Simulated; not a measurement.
**ZrO2: single point with PBE+U**

ZrO2:

```
CELL_PARAMETERS angstrom
5.26000 0.00000 0.00000
0.00000 5.06800 0.00000
0.00000 0.00000 5.07700
ATOMIC_POSITIONS crystal
Zr 0.53000 0.73300 0.25000
Zr 0.47000 0.26700 0.75000
Zr 0.03000 0.26700 0.25000
Zr 0.97000 0.73300 0.75000
O 0.72900 0.46300 0.50000
O 0.27100 0.53700 0.00000
O 0.22900 0.53700 0.50000
O 0.77100 0.46300 0.00000
O 0.86100 0.93200 0.39400
O 0.13900 0.06800 0.89400
O 0.36100 0.06800 0.39400
O 0.63900 0.93200 0.89400
```

Measurements of this composition are mostly on another form, of space group No. 14.

```
Program             : unnamed code
Task                : single point
Functional          : PBE
Potentials or basis : built-in PAW
Cutoff              : 420 eV (not typed: the program's choice for these potentials)
k mesh              : 4 × 4 × 4
Occupations         : fermi-dirac, width 0.05 eV
Spin                : no spin polarisation
Hubbard terms       : Zr d U = 4 eV
Hubbard projectors  : ortho-atomic (the default)
Double counting     : fll (the default)
```

```json
{"Pressure": "11.2 GPa", "Largest force": "0.227 eV/Å", "Band gap on the k mesh": "4.62 eV, indirect (least direct gap 4.75 eV)"}
```

Forces in eV/Å, atoms in the order of the input:
```
Zr   0.008  0.225 -0.009
Zr  -0.008 -0.225 -0.009
Zr   0.008 -0.225 -0.009
Zr  -0.008  0.225 -0.009
O    0.225 -0.004 -0.026
O   -0.225  0.004 -0.026
O    0.225  0.004 -0.026
O   -0.225 -0.004 -0.026
O    0.110  0.009  0.035
O   -0.110 -0.009  0.035
O    0.110 -0.009  0.035
O   -0.110  0.009  0.035
```

Stress tensor (GPa, compression positive):
```
11.38  0.00  0.00
 0.00 10.90  0.00
 0.00  0.00 11.35
```

Levels at points of the mesh, in eV from the valence-band top:
```tsv
k point	band 46	band 47	band 48	band 49	band 50	band 51
(0.00, 0.00, 0.00)	-0.33	-0.15	0.00	5.05	5.17	5.31
(0.00, 0.00, -0.50)	-0.40	-0.26	-0.26	4.77	4.77	5.27
(0.00, -0.50, 0.00)	-0.46	-0.18	-0.12	4.63	4.97	5.10
(0.00, -0.50, -0.50)	-0.98	-0.38	-0.38	4.70	4.70	4.96
(-0.50, 0.00, 0.00)	-0.66	-0.46	-0.46	5.24	5.24	5.52
(-0.50, 0.00, -0.50)	-0.71	-0.71	-0.71	5.19	5.19	5.19
(-0.50, -0.50, 0.00)	-0.77	-0.50	-0.50	4.84	4.84	5.11
(-0.50, -0.50, -0.50)	-0.84	-0.84	-0.84	4.77	4.77	4.77
```

Eigenvalues of the final occupation matrices:
```
  site  spin  trace               eigenvalues
site 1     1   1.00  0.14 0.15 0.20 0.25 0.27
site 2     1   1.00  0.14 0.15 0.20 0.25 0.27
site 3     1   1.00  0.14 0.15 0.20 0.25 0.27
site 4     1   1.00  0.14 0.15 0.20 0.25 0.27
```

It took 9 s on 4 threads of Arm Neoverse V1, with other jobs on the host, peak memory 0.62 GiB.

Caveat: the pressure holds a Pulay correction of +0.7 GPa for the finite cutoff. A k mesh can miss the band edges.
